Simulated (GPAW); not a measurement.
# Al3Cu2 (P-3m1) in GPAW: convergence with bands over the usual count

Aim: find how far bands over the usual count must go before the results for Al3Cu2 settle, at PBE. This setting moves, with any that are tied to it; all else stays.

Program: GPAW 26.7.0. These are calculated values, not measurements. Logs are shortened: lines on timing, memory, paths and dates and some standing lists are left out, and cuts for length are marked. The log counts tension as positive stress, the text compression.

## (1) The crystal as given

The structure is trigonal, space group P-3m1 (No. 164). The conventional cell has a = 4.092 Å, b = 4.092 Å, c = 4.993 Å, α = 90.00°, β = 90.00°, γ = 120.00°. Around Cu (site symmetry 3m) lie 8 Al at 2.44 to 2.55 Å. Al (site symmetry 3m) has 5 Cu at 2.44 to 2.55 Å and 3 Al at 2.80 Å as nearest neighbours. Al (site symmetry -3m) has 6 Cu at 2.49 Å as nearest neighbours.

The cell comes from a database or a generator and needn't be the stable form of this composition.

## (2) With bands over the usual count 0.72

Contents of run.py:

```python
from ase.dft.bandgap import bandgap
from ase.io import read, write
from ase.units import GPa
from gpaw import GPAW, PW

atoms = read('Al3Cu2.xyz')

calc = GPAW(mode=PW(600),
            xc='PBE',
            kpts={'size': (5, 5, 4), 'gamma': True},
            occupations={'name': 'fermi-dirac', 'width': 0.05},
            nbands=23,
            convergence={'density': 1e-05, 'energy': 1e-05},
            maxiter=100,
            txt='gpaw.txt')
atoms.calc = calc
energy = atoms.get_potential_energy()
forces = atoms.get_forces()
stress = atoms.get_stress()
calc.write('gs.gpw')
write('result.traj', atoms)
print(f'Energy: {energy:.6f} eV')
print('Forces (eV/A):')
print(forces.round(4))
print('Stress (GPa):', (stress / GPa).round(3))
print('Fermi level:', round(calc.get_fermi_level(), 4), 'eV')
print(f'Gap: {bandgap(calc)[0]:.4f} eV, direct: {bandgap(calc, direct=True)[0]:.4f} eV')
```

Contents of Al3Cu2.xyz:

```xyz
5
Lattice="4.0919516368 0.0000000000 0.0000000000 -2.0459758184 3.5437340685 0.0000000000 0.0000000000 0.0000000000 4.9927787000" Properties=species:S:1:pos:R:3 pbc="T T T"
Cu     2.0459758186      1.1812446894      0.8012804189
Cu    -0.0000000002      2.3624893791      4.1914982811
Al     2.0459758186      1.1812446894      3.2456788659
Al    -0.0000000002      2.3624893791      1.7470998341
Al     0.0000000000      0.0000000000      0.0000000000
```

Potentials or basis: GPAW PAW data sets (gpaw-data 1.2.1), pw.

Command:

```
> OMP_NUM_THREADS=1 python run.py
```

Run time: 27 s. Hardware: 1 thread of Intel Xeon Platinum 8488C (Sapphire Rapids), shared host; peak memory 0.18 GiB.

Results:

| Item | Value |
| --- | --- |
| Free energy | -19.3039 eV |
| Pressure | 4.4 GPa |
| Largest force | 0.097 eV/Å |
| Band gap on the k mesh | none (metal or under the smearing width) |

## (3) With bands over the usual count 0.8

run.py, as its differences from that of step 2:

```diff
@@ -11,3 +11,3 @@
             occupations={'name': 'fermi-dirac', 'width': 0.05},
-            nbands=23,
+            nbands=26,
             convergence={'density': 1e-05, 'energy': 1e-05},
```

Al3Cu2.xyz is that of step 2.

Potentials or basis: GPAW PAW data sets (gpaw-data 1.2.1), pw.

Command:

```
> OMP_NUM_THREADS=1 python run.py
```

It took 22 s on 1 thread of Intel Xeon Platinum 8488C (Sapphire Rapids), shared host; peak memory 0.18 GiB.

Results (log left out):

```
Free energy            : -19.3039 eV
Pressure               : 4.4 GPa
Largest force          : 0.097 eV/Å
Band gap on the k mesh : none (metal or under the smearing width)
```

## (4) With bands over the usual count 0.9

run.py, as its differences from that of step 3:

```diff
@@ -11,3 +11,3 @@
             occupations={'name': 'fermi-dirac', 'width': 0.05},
-            nbands=26,
+            nbands=29,
             convergence={'density': 1e-05, 'energy': 1e-05},
```

Al3Cu2.xyz is that of step 3.

Command:

```
> OMP_NUM_THREADS=1 python run.py
```

Run time: 24 s. Hardware: 1 thread of Intel Xeon Platinum 8488C (Sapphire Rapids), shared host; peak memory 0.18 GiB.

Results (log left out):

```yaml
Free_energy: -19.3039 eV
Pressure: 4.4 GPa
Largest_force: 0.097 eV/Å
Band_gap_on_the_k_mesh: none (metal or under the smearing width)
```

## (5) With bands over the usual count 1

run.py, as its differences from that of step 4:

```diff
@@ -11,3 +11,3 @@
             occupations={'name': 'fermi-dirac', 'width': 0.05},
-            nbands=29,
+            nbands=32,
             convergence={'density': 1e-05, 'energy': 1e-05},
```

Al3Cu2.xyz is that of step 4.

Command:

```
> OMP_NUM_THREADS=1 python run.py
```

It took 25 s on 1 thread of Intel Xeon Platinum 8488C (Sapphire Rapids), shared host; peak memory 0.19 GiB.

Results (log left out):

```
Free energy            : -19.3039 eV
Pressure               : 4.4 GPa
Largest force          : 0.097 eV/Å
Band gap on the k mesh : none (metal or under the smearing width)
```

## (6) With bands over the usual count 1.3

run.py, as its differences from that of step 5:

```diff
@@ -11,3 +11,3 @@
             occupations={'name': 'fermi-dirac', 'width': 0.05},
-            nbands=32,
+            nbands=41,
             convergence={'density': 1e-05, 'energy': 1e-05},
```

Al3Cu2.xyz is that of step 5.

Potentials or basis: GPAW PAW data sets (gpaw-data 1.2.1), pw.

Command:

```
> OMP_NUM_THREADS=1 python run.py
```

Run time: 30 s. Hardware: 1 thread of Intel Xeon Platinum 8488C (Sapphire Rapids), shared host; peak memory 0.19 GiB.

It converged, with:

* Free energy: -19.3039 eV
* Pressure: 4.4 GPa
* Largest force: 0.097 eV/Å
* Band gap on the k mesh: none (metal or under the smearing width)

## (7) With bands over the usual count 1.7

run.py, as its differences from that of step 6:

```diff
@@ -11,3 +11,3 @@
             occupations={'name': 'fermi-dirac', 'width': 0.05},
-            nbands=41,
+            nbands=54,
             convergence={'density': 1e-05, 'energy': 1e-05},
```

Al3Cu2.xyz is that of step 6.

Command:

```
> OMP_NUM_THREADS=1 python run.py
```

It took 41 s on 1 thread of Intel Xeon Platinum 8488C (Sapphire Rapids), shared host; peak memory 0.2 GiB.

The run converged. Its results:

| Item | Value |
| --- | --- |
| Free energy | -19.3039 eV |
| Pressure | 4.4 GPa |
| Largest force | 0.097 eV/Å |
| Band gap on the k mesh | none (metal or under the smearing width) |

## (8) With bands over the usual count 2.5

run.py, as its differences from that of step 7:

```diff
@@ -11,3 +11,3 @@
             occupations={'name': 'fermi-dirac', 'width': 0.05},
-            nbands=54,
+            nbands=79,
             convergence={'density': 1e-05, 'energy': 1e-05},
```

Al3Cu2.xyz is that of step 7.

Potentials or basis: GPAW PAW data sets (gpaw-data 1.2.1), pw.

Command:

```
> OMP_NUM_THREADS=1 python run.py
```

gpaw.txt:

```text
__  _  _
 | _ |_)|_||  |
 |__||  | ||/\| - 26.7.0

Input parameters:
  mode=PW(ecut=600.0),
  convergence={'density': 1e-05, 'energy': 1e-05},
  kpts=MonkhorstPack(size=(5, 5, 4), gamma=True),
  maxiter=100,
  nbands=79,
  occupations=Occupations(name='fermi-dirac', width=0.05),
  xc=XC(name='PBE')

Diagonalizing LCAO Hamiltonian
Converting LCAO to pw mode

         Cu

             Al
         Al

             Cu
       Al

Atoms  # Å, Bohr magnetons
|   | symbol |         x |        y |        z |    initial magnetic moments |
|---|--------|-----------|----------|----------|-----------------------------|
| 0 |     Cu |  2.045976 | 1.181245 | 0.801280 | ( 0.0000,  0.0000,  0.0000) |
| 1 |     Cu | -0.000000 | 2.362489 | 4.191498 | ( 0.0000,  0.0000,  0.0000) |
| 2 |     Al |  2.045976 | 1.181245 | 3.245679 | ( 0.0000,  0.0000,  0.0000) |
| 3 |     Al | -0.000000 | 2.362489 | 1.747100 | ( 0.0000,  0.0000,  0.0000) |
| 4 |     Al |  0.000000 | 0.000000 | 0.000000 | ( 0.0000,  0.0000,  0.0000) |

Unit cell  # Å
| periodic |         x |        y |        z |  lengths |     angles |
|----------|-----------|----------|----------|----------|------------|
|      yes |  4.091952 | 0.000000 | 0.000000 | 4.091952 |  90.000000 |
|      yes | -2.045976 | 3.543734 | 0.000000 | 4.091952 |  90.000000 |
|      yes |  0.000000 | 0.000000 | 4.992779 | 4.992779 | 120.000000 |

Number of symmetries: 12
Symmetry operations  # r_c * U_cc + t_c -> r_c
|    | kind |            matrix            |
|----|------|------------------------------|
|  0 |  σ   |  1, 1, 0,  0,-1, 0,  0, 0, 1 |
|  1 |  S6  |  1, 1, 0, -1, 0, 0,  0, 0,-1 |
|  2 |  E   |  1, 0, 0,  0, 1, 0,  0, 0, 1 |
|  3 |  C2  |  1, 0, 0, -1,-1, 0,  0, 0,-1 |
|  4 |  C2  |  0, 1, 0,  1, 0, 0,  0, 0,-1 |
|  5 |  C3  |  0, 1, 0, -1,-1, 0,  0, 0, 1 |
|  6 |  S6  |  0,-1, 0,  1, 1, 0,  0, 0,-1 |
|  7 |  σ   |  0,-1, 0, -1, 0, 0,  0, 0, 1 |
|  8 |  σ   | -1, 0, 0,  1, 1, 0,  0, 0, 1 |
|  9 |  i   | -1, 0, 0,  0,-1, 0,  0, 0,-1 |
| 10 |  C3  | -1,-1, 0,  1, 0, 0,  0, 0, 1 |
| 11 |  C2  | -1,-1, 0,  0, 1, 0,  0, 0,-1 |

BZ-sampling:
  Number of BZ points: 100
  Number of IBZ points: 17

  Monkhorst-Pack size: [5, 5, 4]
  Monkhorst-Pack shift: [0.0, 0.0, 0.125]

K-points  # in reciprocal-cell coordinates
|     |                                coordinates |     weight |
|-----|--------------------------------------------|------------|
|   0 | (  0.00000000,   0.00000000,   0.00000000) | 0.01000000 |
|   1 | (  0.00000000,   0.00000000,   0.25000000) | 0.02000000 |
|   2 | (  0.00000000,   0.00000000,   0.50000000) | 0.01000000 |
|   3 | (  0.20000000,   0.00000000,  -0.25000000) | 0.06000000 |
|   4 | (  0.20000000,   0.00000000,   0.00000000) | 0.06000000 |
|   5 | (  0.20000000,   0.00000000,   0.25000000) | 0.06000000 |
|   6 | (  0.20000000,   0.00000000,   0.50000000) | 0.06000000 |
|   7 | (  0.40000000,  -0.20000000,   0.00000000) | 0.06000000 |
|   8 | (  0.40000000,  -0.20000000,   0.25000000) | 0.12000000 |
|   9 | (  0.40000000,  -0.20000000,   0.50000000) | 0.06000000 |
| ... |                                            |            |
|  16 | (  0.40000000,   0.40000000,   0.50000000) | 0.06000000 |

Plane wave coefficients: 2444
Cutoff: 600.0 eV

Spin-components: 1 (collinear spins)
Bands:           79
Projectors:      27
Spin-degeneracy: 2
Datatype:        complex128

Parallelization:
  kpt:    1
  domain: 1
  band:   1

Density:
  Valence electrons: 31.0
  Components: 1
  Grid points: [24 24 30]
  Charge: 0.0  # |e|

Potential:
  Grid points: [24 24 30]

species:
  Cu:
    name:    Copper
    Z:       29.0
    valence: 11
    core:    18
    charge:  0.0  # [|e|]
    compensation charges:
      type: gauss
      rc: 0.33  # [Å]
      lmax: 2
    cutoffs:
      filter: 2.06  # [Å]
      core: 2.43  # [Å]
    projectors
    | kind |    occ | energy [eV] | rcut [Å] |
    |------|--------|-------------|----------|
    |   4s |  1.000 |      -4.609 |    1.164 |
    |   4p |  0.000 |      -0.698 |    1.164 |
    |   3d | 10.000 |      -5.039 |    1.058 |
    |    s |        |      22.603 |    1.164 |
    |    p |        |      26.513 |    1.164 |
    |    d |        |      22.172 |    1.058 |

    Using partial waves for Cu as LCAO basis

  Al:
    name:    Aluminium
    Z:       13.0
    valence: 3
    core:    10
    charge:  0.0  # [|e|]
    compensation charges:
      type: gauss
      rc: 0.34  # [Å]
      lmax: 2
    cutoffs:
      filter: 1.91  # [Å]
      core: 2.36  # [Å]
    projectors
    | kind |    occ | energy [eV] | rcut [Å] |
    |------|--------|-------------|----------|
    |   3s |  2.000 |      -7.753 |    1.085 |
    |   3p |  1.000 |      -2.712 |    1.085 |
    |    s |        |      19.459 |    1.085 |
    |    p |        |      24.499 |    1.085 |
    |    d |        |       0.000 |    1.085 |

    Using partial waves for Al as LCAO basis

Reference energy: -109853.173477  # eV

eigensolver:
  PPCG
  Converge bands: occupied
  niter=2

density mixing:
  MSR1-Mixer
  Pratt-step length: 0.05
  Maximum mixing coefficient: 0.75
  Old densities: 10
  SVD Regularization: 0.005
  Good broyden scale: 1.0
  Trust region scale: 1.0
  Backstep threshold: 4.0
  History deletion threshold: 6.0
  Fourier metric: weight=20.0, sigma=0.015

occupation numbers:
  Fermi-Dirac:
    width: 0.0500  # eV

poisson solver:
  ecut: 4800.0  # eV

xc functional:
  name: PBE with 2 nearest neighbor stencil

convergence criteria:
- Maximum integral of absolute [dens]ity change: 1e-05 electrons / valence electron
- Maximum [total energy] change in last 3 cyles: 1e-05 eV / valence electron
- Maximum integral of absolute [eigenst]ate change: 4e-08 eV^2 / valence electron
maximum number of iterations: 100

SCF iterations
|iter     | |      energy | eigst |  dens |
|---------|-|-------------|-------|-------|
|iter:   1| |  -22.578765 | +0.92 |       |
|iter:   2| |  -21.892859 | -1.07 | -0.80 |
|iter:   3| |  -23.366300 | -1.25 | -0.84 |
|iter:   4| |  -19.506275 | -1.97 | -0.97 |
|iter:   5| |  -19.333056 | -2.74 | -1.60 |
|iter:   6| |  -19.300970 | -3.67 | -1.71 |
|iter:   7| |  -19.299036 | -5.61 | -2.52 |
|iter:   8| |  -19.298871 | -5.77 | -3.04 |
|iter:   9| |  -19.298852c| -7.34 | -3.57 |
|iter:  10| |  -19.298853c| -8.21c| -4.27 |
|iter:  11| |  -19.298852c| -7.86c| -4.74 |
|iter:  12| |  -19.298853c| -8.95c| -5.40c|

Converged in 12 steps
Energy contributions relative to reference atoms: (reference = -109853.173477)

Energy contributions:
  Kinetic:         -17.170786
  Coulomb:          17.383766
  Zero:              0.140606
  External:          0.000000
  Xc:              -19.647408
  Entropy:          -0.010060
  Spinorbit:         0.000000
  ----------------------------
  Free energy:     -19.303882
  Extrapolated:    -19.298853

dipole moment: (-3.499638, -6.061551, -8.540139)  # |e|*Ang

Fermi level: 8.057
Eigenvalues  # (at kpt = [0.000, 0.000, 0.000])
| band index |      eig [eV] | occ [0-2] |
|------------|---------------|-----------|
|          0 |        -3.291 |     2.000 |
|        ... |               |           |
|          7 |         3.481 |     2.000 |
|          8 |         3.481 |     2.000 |
|          9 |         3.861 |     2.000 |
|         10 |         3.861 |     2.000 |
|         11 |         4.313 |     2.000 |
|         12 |         4.380 |     2.000 |
[... 8 lines left out ...]
|         21 |        13.364 |     0.000 |
|         22 |        13.849 |     0.000 |
|        ... |               |           |
|         78 |        50.697 |     0.000 |

No gap
No difference between direct/indirect transitions

Forces  # eV/Ang
|        x |       y |        z |
|----------|---------|----------|
|  0.00000 | 0.00000 |  0.03906 |  # Cu   0
|  0.00000 | 0.00000 | -0.03906 |  # Cu   1
|  0.00000 | 0.00000 | -0.09653 |  # Al   2
| -0.00000 | 0.00000 |  0.09653 |  # Al   3
| -0.00000 | 0.00000 |  0.00000 |  # Al   4

Stress tensor  # eV/Ang^3
|         x |         y |         z |
|-----------|-----------|-----------|
| -0.026102 |  0.000000 |  0.000000 |
|  0.000000 | -0.026102 |  0.000000 |
|  0.000000 |  0.000000 | -0.029493 |

# Writing to gs.gpw (mode='')
```

Wall time 59 s (1 thread of Intel Xeon Platinum 8488C (Sapphire Rapids), shared host); peak memory 0.22 GiB.

What came out:

- Free energy: -19.3039 eV
- Pressure: 4.4 GPa
- Largest force: 0.097 eV/Å
- Band gap on the k mesh: none (metal or under the smearing width)

## (9) Summary

| bands over the usual count | energy less the tightest run, at zero smearing (meV/atom) | SCF cycles | CPU time (s) | peak memory (GiB) |
| --- | --- | --- | --- | --- |
| 0.72 | 0.00 | 12 | 27 | 0.18 |
| 0.8 | 0.00 | 12 | 22 | 0.18 |
| 0.9 | 0.00 | 12 | 24 | 0.18 |
| 1 | 0.00 | 12 | 25 | 0.19 |
| 1.3 | 0.00 | 12 | 30 | 0.19 |
| 1.7 | 0.00 | 12 | 41 | 0.2 |
| 2.5 | 0.00 | 12 | 59 | 0.22 |

Against the tightest run, the energy stays within 1 meV/atom from 0.72 on. The tightest run that finished is the yardstick and may itself not be fully converged.

Caveats: with these Cu and Au data sets, volumes or pressures lay over 1.5 % or 2 GPa off other programs in two to four cells of ten.
